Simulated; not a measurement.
A plane-wave DFT run (scalar-relativistic PAW potentials unless the input names others): input and command.

```yaml
crystal:
  lattice:
    - [5.4423087469, 0.0, 5.4423087469]
    - [0.0, -5.4423087469, 5.4423087469]
    - [5.4423087469, -5.4423087469, 0.0]
  atoms:
    - { symbol: Zn, position: [0.5, 1.0, 0.0] }
    - { symbol: Zn, position: [0.5, 0.5, 0.0] }
    - { symbol: Zn, position: [0.0, 1.0, 0.0] }
    - { symbol: Zn, position: [0.0, 0.5, 0.0] }
    - { symbol: Zn, position: [0.5, 1.0, 0.5] }
    - { symbol: Zn, position: [0.5, 0.5, 0.5] }
    - { symbol: Zn, position: [0.0, 1.0, 0.5] }
    - { symbol: Zn, position: [0.0, 0.5, 0.5] }
    - { symbol: S, position: [0.375, 0.875, 0.375] }
    - { symbol: S, position: [0.375, 0.375, 0.375] }
    - { symbol: S, position: [0.875, 0.875, 0.375] }
    - { symbol: S, position: [0.875, 0.375, 0.375] }
    - { symbol: S, position: [0.375, 0.875, 0.875] }
    - { symbol: S, position: [0.375, 0.375, 0.875] }
    - { symbol: S, position: [0.875, 0.875, 0.875] }
    - { symbol: S, position: [0.875, 0.375, 0.875] }
    - { symbol: H, position: [0.1127961722, 0.6237007316, 0.6300351479] }
total_charge: 1
basis:
  ecutwfc: 30
  xc_grid: 2
kpoints:
  mp_grid: { grid: [2, 2, 2], shift: [0.0, 0.0, 0.0] }
hamiltonian:
  xc: pbe
scf:
  occupations: { method: gaussian, width: 0.02 }
  max_iter: 60
output:
  forces: true
  eigenvalues: true
relax:
  adjacent_minimum: "off"
  f_tol: 0.02
  max_steps: 60
```

```bash
dft run input.yaml --threads 4 --pin off --max-ram 8192MiB --backend cpu --events-out ev --progress --plain --runs-dir out
```

Abridged log:
```
Basis set: ecut = 30 eV, 113 PW (Γ), exchange–correlation on 30×30×30 points (8 copies of the dense FFT grid, shifted against one another)
Bands: 89, of which v1, the nominal top of the filled ones, is band 72 counted from 1 (71 counted from 0)
Symmetry: 1 space group operations
k-points: 8
SCF iter   1: F=—  HF=-31720.228207 eV  |F-HF|=—  |Δ(HF+E_count)|=         —  Δρ=1.39e0  dr2=6.00e3  ethr=1.77e-3  ⟨swp⟩=1.0  Hψ=941  notcnv=0
SCF iter   2: F=—  HF=-27888.539469 eV  |F-HF|=—  |Δ(HF+E_count)|=    3.83e3  Δρ=2.82e-1  dr2=5.56e2  ethr=1.77e-3  ⟨swp⟩=18.2  Hψ=7017  notcnv=0  defer=71
SCF iter   3: F=—  HF=-27599.608714 eV  |F-HF|=—  |Δ(HF+E_count)|=    2.89e2  Δρ=1.41e-1  dr2=1.25e2  ethr=1.77e-3  ⟨swp⟩=7.6  Hψ=2340  notcnv=0  defer=79
SCF iter   4: F=—  HF=-27515.210414 eV  |F-HF|=—  |Δ(HF+E_count)|=    8.44e1  Δρ=2.33e-2  dr2=5.31e0  ethr=1.77e-3  ⟨swp⟩=5.8  Hψ=2047  notcnv=0  defer=72
SCF iter   5: F=—  HF=-27513.409029 eV  |F-HF|=—  |Δ(HF+E_count)|=    1.80e0  Δρ=4.60e-3  dr2=1.60e-1  ethr=1.77e-3  ⟨swp⟩=3.9  Hψ=1465  notcnv=0  defer=67
SCF iter   6: F=—  HF=-27513.376154 eV  |F-HF|=—  |Δ(HF+E_count)|=   3.29e-2  Δρ=1.23e-3  dr2=1.12e-2  ethr=1.11e-4  ⟨swp⟩=2.9  Hψ=1081  notcnv=0  defer=69
SCF iter   7: F=—  HF=-27513.375003 eV  |F-HF|=—  |Δ(HF+E_count)|=   1.15e-3  Δρ=7.69e-4  dr2=7.16e-3  ethr=7.75e-6  ⟨swp⟩=2.2  Hψ=963  notcnv=0  defer=69
SCF iter   8: F=—  HF=-27513.365356 eV  |F-HF|=—  |Δ(HF+E_count)|=   9.65e-3  Δρ=3.23e-4  dr2=1.35e-3  ethr=4.97e-6  ⟨swp⟩=2.0  Hψ=1128  notcnv=0  defer=69
   ...
SCF iter   4: F=—  HF=-27677.602063 eV  |F-HF|=—  |Δ(HF+E_count)|=   4.83e-2  Δρ=1.08e-3  dr2=5.91e-3  ethr=4.93e-5  ⟨swp⟩=2.2  Hψ=1198  notcnv=0  defer=86
SCF iter   5: F=—  HF=-27677.599319 eV  |F-HF|=—  |Δ(HF+E_count)|=   2.74e-3  Δρ=1.58e-4  dr2=2.06e-4  ethr=4.10e-6  ⟨swp⟩=2.0  Hψ=945  notcnv=0  defer=86
SCF iter   6: F=—  HF=-27677.599250 eV  |F-HF|=—  |Δ(HF+E_count)|=   6.89e-5  Δρ=4.26e-5  dr2=1.41e-5  ethr=1.43e-7  ⟨swp⟩=2.1  Hψ=1073  notcnv=0  defer=86
SCF iter   7: F=—  HF=-27678.025575 eV  |F-HF|=—  |Δ(HF+E_count)|=   4.26e-1  Δρ=1.90e-4  dr2=1.96e-4  ethr=9.79e-9  ⟨swp⟩=4.0  Hψ=2162  notcnv=0  defer=86
SCF iter   8: F=—  HF=-27678.025571 eV  |F-HF|=—  |Δ(HF+E_count)|=   4.69e-6  Δρ=1.83e-4  dr2=1.82e-4  ethr=9.79e-9  ⟨swp⟩=1.0  Hψ=626  notcnv=0  defer=86
SCF iter   9: F=—  HF=-27678.025518 eV  |F-HF|=—  |Δ(HF+E_count)|=   5.31e-5  Δρ=3.54e-5  dr2=5.80e-6  ethr=9.79e-9  ⟨swp⟩=3.0  Hψ=1249  notcnv=0  defer=86
SCF iter  10: F=—  HF=-27678.025516 eV  |F-HF|=—  |Δ(HF+E_count)|=   1.40e-6  Δρ=1.37e-5  dr2=1.07e-6  ethr=4.03e-9  ⟨swp⟩=1.5  Hψ=638  notcnv=0  defer=86
SCF iter  11: F=-27678.025516 eV  HF=-27678.025516 eV  |F-HF|=3.38e-9  |Δ(HF+E_count)|=   3.15e-7  Δρ=1.08e-6  dr2=6.46e-9  ethr=6.94e-11  ⟨swp⟩=7.9  Hψ=3084  notcnv=0
SCF 60 converged in 11 iterations: F = -27678.025516 eV  dr2 = 6.46e-9
relax step  60: F+E_penalty+E_count = -27678.02551580 eV  Δ(F+E_penalty+E_count) = -2.819e-1 eV  max|allowed force component| = 1.507e0 eV/Å  Δτ_max = 0.0903 Å  (11 SCF iters, accepted)
Step failed. What follows is not a result of the run: it is the report of the last solve that finished, which converged after 11 SCF iterations.
Free energy (F): -27678.025516 eV
Harris-Foulkes:  -27678.025516 eV  (|F-HF|=3.38e-9)
Internal energy: -27678.025516 eV  (E = F + TS)
E sigma→0 (E₀):  -27678.025516 eV
Fermi energy:    18.809074 eV
--- Forces (eV/Å), atoms counted from 1 ---
  atom   1  Zn     0.24163257    -0.27639580     0.11476207
  atom   2  Zn    -0.41997821    -0.20465867     0.82101755
  atom   3  Zn     0.90846261     1.51237557     0.07467525
  atom   4  Zn    -0.49204213    -0.50145745    -0.35918821
  atom   5  Zn     0.98105950    -0.82208483    -0.21781054
  atom   6  Zn    -0.80976950    -0.10804724     0.19080045
  atom   7  Zn     0.70036515    -0.22763585    -0.35846518
  atom   8  Zn    -0.10402631    -0.28329210     0.23369666
  atom   9  S     -0.36543858     0.00628943    -0.28325730
  atom  10  S     -0.13567457     0.24341286    -0.24208700
  atom  11  S      0.11859367     0.01491735    -0.16600417
  atom  12  S     -0.00416038     0.00067828     0.44175089
  atom  13  S     -0.24343173     0.36754950    -0.46455270
  atom  14  S     -0.11473808    -0.07835921    -0.24153575
  atom  15  S     -0.01050318     0.20840783    -0.00423380
  atom  16  S     -0.25834954     0.17561437     0.35736011
  atom  17  H     -0.18032631     0.06463457    -0.16089974
End of that report.
this run last wrote the structure of step 60 to <dir>
Error: geometry relaxation did not converge after 60 steps: max|allowed force component| = 1.51e0 eV/Å (threshold 2.0e-2). Raise `relax.max_steps` over both its present limit and 60, loosen `relax.f_tol`, or start from a geometry closer to equilibrium. Where this run's directory can be resumed (`checkpoint.write`), a resume goes on for up to `relax.max_steps` more
```

Problem. What is wrong with this input?

Solution. The fault is a cutoff far too low (basis.ecutwfc: 420 → 30, the first being the value of the sound run). Setting it back cures it. The log, from which this was withheld above, says: «Warning: basis.ecutwfc = 30 eV is below the records' recommended 420 eV, and the density's cutoff is lower with it unless basis.ecutrho_ratio is high enough to keep the records' density cutoff: compare with a run at a higher cutoff» The run stopped without converging. A reference run from the same start on usual settings converged, and the end of its own relaxation has largest force 0.007 eV/Å, gap on the mesh 1.90 eV.

It took 22 s on 4 threads of Arm Neoverse V2, on a shared host, peak memory 0.31 GiB.